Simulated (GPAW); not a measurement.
Runs of GPAW 26.7.0 on MgO2. It takes space group Pa-3 (No. 205, cubic). Conventional cell: a = 4.829 Å, b = 4.829 Å, c = 4.829 Å, α = 90.00°, β = 90.00°, γ = 90.00°. Around Mg (site symmetry -3) lie 6 O at 2.07 Å. O (site symmetry 3) has 1 O at 1.50 Å as nearest neighbours. The cell is a database's computed one.

```tsv
task	level	potentials or basis	k mesh	cutoff (eV)	maxiter	band path	band points	other keys	gap on the mesh (eV)	pressure (GPa)	V0 of scaled cells (Å³/atom)	B0 (GPa)	largest force (eV/Å)
single point	PBE	GPAW PAW data sets (gpaw-data 1.2.1), pw	9 × 9 × 9	800	75	-	-	several, not listed	(a)	5.5	-	-	0.09
band structure	r4SCAN	GPAW PAW data sets (gpaw-data 1.2.1), pw	4 × 4 × 4	800	150	GXMGRX,MR	60	-	(c)	0.0	-	-	(b)
single point	PBE	GPAW PAW data sets (gpaw-data 1.2.1), pw	4 × 4 × 4	900	80	-	-	several, not listed	3.99	5.7	-	-	0.09
single point	PBE	GPAW PAW data sets (gpaw-data 1.2.1), pw	7 × 7 × 7	800	80	-	-	several, not listed	4.00	5.5	-	-	0.09
equation of state	PW91	PAW data sets generated in the run's folder for this functional, pw	4 × 4 × 4	800	150	-	-	-	-	-	9.72	138	-
band structure	vdW-DF-cx	GPAW PAW data sets (gpaw-data 1.2.1), pw	4 × 4 × 4	800	150	GXMGRX,MR	80	-	4.00	-	-	-	(d)
equation of state	optPBE-vdW	GPAW PAW data sets (gpaw-data 1.2.1), pw	4 × 4 × 4	800	150	-	-	-	-	-	9.86	128	-
```

Alike in all rows: no spin polarisation; cell as given; smearing fermi-dirac 0.05 eV.

**Question.** Fill in the values left out.

**Answer.** (a) 3.98; (b) 0.04; (c) 4.67; (d) 0.11.

Caveats: the PAW data sets were made with another functional, which shifts forces and pressure a little (some runs); an odd mesh through Γ misses points on the zone boundary, where band edges often lie (some runs); the cell was scaled at fixed shape and fractional positions, which overstates the stiffness of a crystal with free parameters, most of all of layers and chains (some runs).

Wall times with 12 atoms in the input: PBE single point (3 runs), 2 to 9.8 min each; vdW-DF-cx band structure, 5.4 min; PW91 equation of state, 6.1 min; r4SCAN band structure, 8.5 min; optPBE-vdW equation of state, 9.4 min. They ran on one thread of various Intel Xeon processors. This isn't a like-for-like benchmark. The hosts were shared with other jobs.
